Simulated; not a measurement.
# BaAu2 (P6/mmm)

Theory: DFT PBEsol, scalar-relativistic, plane waves, PAW.

Plane waves to 420 eV, a k mesh through Γ of 12×12×10 on the computed 3-atom cell and Gaussian smearing (0.10 eV); no spin polarisation.

The structure is relaxed at this level of theory with its symmetry kept. Whether it is the stable form of this composition wasn't checked.

```yaml
crystal:
  lattice:
    - [4.78378, 0.00000, 0.00000]
    - [-2.39189, 4.14288, 0.00000]
    - [0.00000, 0.00000, 4.10890]
  atoms:
    - { symbol: Ba, position: [0.00000, 0.00000, 0.00000] }
    - { symbol: Au, position: [0.33333, 0.66667, 0.50000] }
    - { symbol: Au, position: [0.66667, 0.33333, 0.50000] }
```

(1) Formation energy from the elements' standard states (uncorrected)?

(2) Density of states at the Fermi level?

(3) Bulk modulus?

(4) Its pressure derivative?

(5) Bader charges (e)?

Spin-orbit coupling is left out, which matters for the bands of heavy elements.

Results:

(1) -0.679 eV/atom.

(2) 0.85 states/eV per cell.

(3) 44 GPa.

(4) 3.0.

(5) Ba (1 in the cell) 1.30, Au (2 in the cell) -0.65.

Time and hardware: 8 of the runs behind this took 0.79 to 65 s of wall time each (median 49 s), on 1 to 4 threads of Arm Neoverse V2 (where recorded). Some hosts were shared with other jobs. The program was a development build.
